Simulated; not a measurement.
**Rb2NaFeF6: settings compared**

input.yaml:

```yaml
crystal:
  lattice:
    - [0.0, 4.23119, 4.23119]
    - [4.23119, 0.0, 4.23119]
    - [4.23119, 4.23119, 0.0]
  atoms:
    - { symbol: Fe, position: [0.0, 0.0, 0.0] }
    - { symbol: F, position: [0.7716, 0.2284, 0.2284] }
    - { symbol: F, position: [0.2284, 0.7716, 0.2284] }
    - { symbol: F, position: [0.2284, 0.7716, 0.7716] }
    - { symbol: F, position: [0.7716, 0.2284, 0.7716] }
    - { symbol: F, position: [0.2284, 0.2284, 0.7716] }
    - { symbol: F, position: [0.7716, 0.7716, 0.2284] }
    - { symbol: Rb, position: [0.25, 0.25, 0.25] }
    - { symbol: Rb, position: [0.75, 0.75, 0.75] }
    - { symbol: Na, position: [0.5, 0.5, 0.5] }
  symmetry: { tolerance: 0.0003 }
kpoints:
  mp_grid: { grid: [4, 4, 4], shift: [0, 0, 0] }
magnetization:
  spin_polarized: false
scf:
  occupations: { method: fermi_dirac }
hamiltonian:
  pseudopotentials: { kind: paw }
  xc: pbesol
total_charge: 1
basis:
  ecutwfc: 420
output:
  forces: true
  stress: true
  eigenvalues: true
```

Launch command:

```bash
dft run input.yaml --threads 1 --pin off --max-ram 2560MiB --backend cpu --events-out ev --progress --plain --runs-dir out
```

Origin of the cell: a database entry, scaled a little.

The smearing width isn't typed, so it takes its default of 0.1 eV.

Output of this run (shortened):

```
SCF iter   1: F=—  HF=-17173.756868 eV  Δρ=3.38e-2  dr2=1.23e0  defer=2
SCF iter   2: F=—  HF=-17173.634123 eV  Δρ=1.37e-2  dr2=2.07e-1  defer=12
SCF iter   3: F=—  HF=-17173.601208 eV  Δρ=7.00e-3  dr2=6.11e-2  defer=4
SCF iter   4: F=—  HF=-17173.593854 eV  Δρ=3.66e-3  dr2=2.26e-2  defer=4
SCF iter   5: F=—  HF=-17173.593853 eV  Δρ=3.10e-3  dr2=1.50e-2  defer=4
SCF iter   6: F=—  HF=-17173.592919 eV  Δρ=1.69e-3  dr2=4.68e-3  defer=4
SCF iter   7: F=—  HF=-17173.592542 eV  Δρ=3.13e-4  dr2=1.27e-4  defer=4
SCF iter   8: F=—  HF=-17173.592530 eV  Δρ=2.71e-5  dr2=5.11e-7  defer=4
SCF iter   9: F=—  HF=-17173.592330 eV  Δρ=2.29e-5  dr2=6.55e-7
SCF iter  10: F=-17173.592330 eV  HF=-17173.592330 eV  Δρ=3.14e-6  dr2=1.15e-8
SCF 1 converged in 10 iterations: F = -17173.592330 eV  dr2 = 1.15e-8
SCF converged after 10 iterations
Free energy (F): -17173.592330 eV
Harris-Foulkes:  -17173.592330 eV  (|F-HF|=7.57e-9)
Internal energy: -17173.219353 eV  (E = F + TS)
E sigma→0 (E₀):  -17173.405842 eV
Entropy (-TS):   -0.372977 eV (-37.298 meV/atom)
Fermi energy:    3.189469 eV
--- Per-component energies (eV) ---
  E_band       = -973.769364
  E_kinetic    = 2064.346700
  E_local      = -9579.548272  (includes V_loc(G=0)·N_el)
  E_nonlocal   = 1119.804244
  E_hartree    = 3639.173140
  E_xc         = -874.580144
  E_vxc        = -1067.235533  (∫ρ·V_xc dr)
  E_paw        = -7877.127345  (= ΣΔE_a)
  E_vpaw       = -789.492990  (= ΣTr[D̂ρ^β])
  E_aug_tail   = 0.012802  (compensation charges beyond the density's cutoff)
  E_ewald      = -5666.036370
  E_core_change = 0.735893  (= ΣΔE_core)
  E_smearing   = -0.372977  (= −TS)
  E_deformation_potential = 13.608249  (in the stress; not in F)
  Σ components = -17173.592330   (vs F -17173.592330, Δ=0.00e0)
--- Forces (eV/Å), atoms counted from 1 ---
  atom   1  Fe    -0.000000    -0.000000     0.000000
[… 4 lines left out …]
  atom   6  F     -0.000000     0.000000    -2.042956
  atom   7  F      0.000000    -0.000000     2.042956
  atom   8  Rb    -0.000000     0.000000    -0.000000
  atom   9  Rb    -0.000000    -0.000000    -0.000000
  atom  10  Na     0.000000    -0.000000    -0.000000
  max |Σ_I F_I| component: 4.48e-16 eV/Å
--- Stress (GPa, compression-positive) ---
       -3.436251       0.000000       0.000000
        0.000000      -3.436251       0.000000
        0.000000      -0.000000      -3.436251
  P = ⅓ Tr σ = -3.4363 GPa (-34.363 kbar)
```

The same input was run again with these changes:

1. `basis.ecutwfc` 420 → "22.0 Ry"; `hamiltonian.hubbard` default → { sites: [{ species: Fe, l: d, u_eff: 4.0 }], double_counting: fll }
2. `scf.algorithm` default → direct_min; `scf.occupations.method` fermi_dirac → tetrahedron
3. `scf.mixing.algorithm` default → msr1; `scf.mixing.beta` default → 0.9; `scf.mixing.ndim` default → 8
4. `scf.initial_density.chi_scale` default → 0.1

```csv
run,end,SCF iterations,P (GPa),max force component (eV/Å),moment (μB),ΔE(σ→0) (meV/atom)
base,converged,10,–,2.043,–,0
1,converged,16,–,2.039,–,–
2,input refused,0,–,–,–,–
3,converged,10,–,2.043,–,0.00
4,converged,12,–,2.043,–,0.00
```

Energies are compared only where functional, datasets, charge and starting cell are the same.

Not properties of the system: run 1 (too coarse or loose: `basis.ecutwfc` = "22.0 Ry").

Caveats of the base run: charged cell with a uniform background, whose pressure depends on convention; no spin polarisation, so a magnetic state may lie lower; the k mesh is coarse if the cell is a metal.

Run 1: the cutoff lies below the datasets' advice.

The base run ran for 6.6 s on 1 thread of Arm Neoverse V2, with other jobs on the host, peak memory 0.49 GiB, from the program's own first density.
